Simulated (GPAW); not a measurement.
CuPd: equation of state with LDA

Crystal: CuPd.

```
Pd Cu
1.0
     1.35458    0.78207    4.21895
    -1.35458    0.78207    4.21895
     0.00000   -1.56413    4.21895
Pd Cu
1 1
Direct
  0.50000 0.50000 0.50000
  0.00000 0.00000 0.00000
```

The cell comes from a database or a generator and needn't be the stable form of this composition.

```yaml
Program: GPAW 26.7.0
Task: equation of state
Functional: LDA
Potentials_or_basis: the program's PAW data sets (release 1.2.1) made for this functional
Cutoff: 600 eV
Basis: pw
k_mesh: 8 × 8 × 8
Occupations: fermi-dirac, width 0.05 eV
Spin: no spin polarisation
Maxiter: 150
Eos_scales: "[0.94, 0.96, 0.98, 1.0, 1.02, 1.04, 1.06]"
```

```
Equilibrium volume                        : 12.76 Å³/atom
Bulk modulus at fixed shape and positions : 200 GPa
Pressure derivative of the bulk modulus   : 5.0
```

Energy against volume, from the lowest point:
```
volume (Å³/atom)  energy (meV/atom)
          12.604               0.56
          12.872               0.00
          13.140               6.13
          13.408              18.14
          13.676              35.33
          13.945              57.11
          14.213              82.86
```

It took 3.5 min on 1 thread of AMD EPYC 9R45 96-Core Processor (Zen 5), on a shared host, peak memory 0.35 GiB.

Caveat: with these Cu and Au data sets, volumes or pressures lay over 1.5 % or 2 GPa off other programs in two to four cells of ten; the cell was scaled at fixed shape and fractional positions, which overstates the stiffness of a crystal with free parameters, most of all of layers and chains; the program warned that so skewed a cell can give wrong results.
